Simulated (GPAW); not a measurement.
Set up this calculation in GPAW 26.7.0, as an ASE script.

```yaml
Task: relaxation of cell and atoms
Functional: PBEsol
Dispersion: D3
Potentials_or_basis: PAW data sets generated in the run's folder for this functional
Cutoff: 600 eV
Basis: pw
k_mesh: 9 × 7 × 6
Occupations: fermi-dirac, width 0.05 eV
Spin: no spin polarisation
Maxiter: 150
Optimizer: BFGS
Fmax: 0.02 eV/Å
Max_steps: 60
Convergence: density=1e-05 forces=0.0001
```

Crystal: Ga.

```xyz
2
Lattice="2.7784 0.0000 0.0000 0.0000 3.2816 0.0000 -1.3434 0.0000 3.9903" Properties=species:S:1:pos:R:3 pbc="T T T"
Ga   -0.6607    2.4612    3.0732
Ga    2.0957    0.8204    0.9171
```

This isn't the form of Ga at room conditions, which is orthorhombic.

These files were run (other wordings do the same):

run.py

```python
from ase import Atoms
from ase.calculators.mixing import SumCalculator
from ase.filters import FrechetCellFilter
from ase.io import write
from ase.optimize import BFGS
from dftd3.ase import DFTD3
from gpaw import GPAW, PW, setup_paths

setup_paths.insert(0, '.')

atoms = Atoms(['Ga', 'Ga'],
              cell=[[2.7784220849, 0.0, 0.0],
                    [0.0, 3.28160879, 0.0],
                    [-1.3434310986, 0.0, 3.9902731763]],
              scaled_positions=[[0.13459627, 0.75, 0.77016683],
                                [0.86540373, 0.25, 0.22983317]],
              pbc=True)

calc = GPAW(mode=PW(600),
            xc='PBEsol',
            kpts={'size': (9, 7, 6), 'gamma': True},
            occupations={'name': 'fermi-dirac', 'width': 0.05},
            nbands=10,
            convergence={'density': 1e-05, 'forces': 0.0001},
            maxiter=150,
            txt='gpaw.txt')
atoms.calc = SumCalculator([calc, DFTD3(method='pbesol', damping='d3zero')])
opt = BFGS(FrechetCellFilter(atoms), trajectory='relax.traj', logfile='-')
done = opt.run(fmax=0.02, steps=60)
calc.write('gs.gpw')
write('result.traj', atoms)
print('Converged:', done)
print('Cell:', atoms.cell.cellpar().round(4))
print('Volume:', round(atoms.get_volume(), 4))
print(atoms.get_scaled_positions().round(5))
```

Potentials or basis: PAW data sets generated in the run's folder for this functional, pw.

The run is started by

```console
$ gpaw-setup -f PBEsol Ga
$ OMP_NUM_THREADS=1 python run.py
```

Results of the run:

```json
{
  "Relaxed volume": "17.86 Å³/atom",
  "Relaxed cell": "a = 2.787 Å, b = 3.256 Å, c = 4.154 Å, α = 90.00°, β = 108.59°, γ = 90.00°",
  "Space group after relaxing (to 0.05 Å)": "P2_1/m (No. 11)",
  "Energy gained by relaxing": "2.9 meV/atom",
  "Ionic steps": "6",
  "Pressure after relaxing": "0.0 GPa",
  "Largest force after relaxing": "0.008 eV/Å",
  "Band gap on the k mesh": "none (metal or under the smearing width)",
  "Dispersion energy per atom": "-0.152 eV"
}
```

Caveat: the real-space grid changes only in steps as the cell moves; pairwise dispersion overbinds metals, which lowers pressure and volume.

Wall time 120 s on 1 thread of Arm Neoverse V2 (shared host), peak memory 0.35 GiB.
